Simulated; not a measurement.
# Electric field gradients in NiO₂

```
CELL_PARAMETERS angstrom
2.79878 0.00000 0.00000
-1.39939 2.42382 0.00000
0.00000 0.00000 4.61827
ATOMIC_POSITIONS crystal
Ni 0.00000 0.00000 0.50000
O 0.66667 0.33333 0.70604
O 0.33333 0.66667 0.29396
```

Atom numbers follow the list: Ni1, O2, O3.

The cell is the one relaxed in the Materials Project (mp-510753), not relaxed further here; entries there can be hypothetical.

All numbers are computed: DFT, PBE, all-electron PAW with datasets made for the crystal, scalar-relativistic; DFT, PBE, PAW with the program's default frozen-core files, scalar-relativistic.

For the crystal-made all-electron datasets (AE datasets): a Γ-centred 11×11×6 k mesh, Fermi–Dirac smearing of 0.02 eV, cutoff 540 eV (chosen by the program for this cell), no spin polarisation. PAW takes a cutoff of 420 eV at this cell. The runs share mesh, smearing and spin set-up.

Vzz is the principal value of largest size of the traceless field-gradient tensor, in 10²¹ V/m², and η = (Vxx − Vyy)/Vzz with |Vzz| ≥ |Vyy| ≥ |Vxx|.

| site | site symmetry | Vzz (η), AE datasets | Vzz (η), PAW |
| --- | --- | --- | --- |
| Ni1 | -3m. | ? | ? |
| O2 | 3m. | -3.31 (η = 0.00) | -3.32 (η = 0.00) |

(1) What belongs in the row "Ni1", column "Vzz (η), PAW"?

(2) Give the missing entry: row "Ni1", column "Vzz (η), AE datasets".

(3) Taking Q(Ni-61) = 0.162 b, what quadrupole coupling constant follows at Ni1 from AE datasets?

(4) Taking Q(O-17) = -0.0256 b, what quadrupole coupling constant follows at O2 from AE datasets?

## Answers

(1) -2.09 (η = 0.00).

(2) -2.31 (η = 0.00).

(3) Cq = eQVzz/h = 24.180 MHz × 0.162 × (-2.31) = -9.05 MHz.

(4) Cq = eQVzz/h = 24.180 MHz × -0.0256 × (-3.31) = 2.05 MHz.

Of two timed runs behind this (inputs of 3 atoms), the shorter took 30 s of wall time and the longer 32 s, on one thread (processor not recorded). Launch command: `dft run input.yaml --threads 1 --pin off --max-ram 4096MiB --backend cpu --events-out ev --progress --plain --runs-dir out`. The program was a development build.
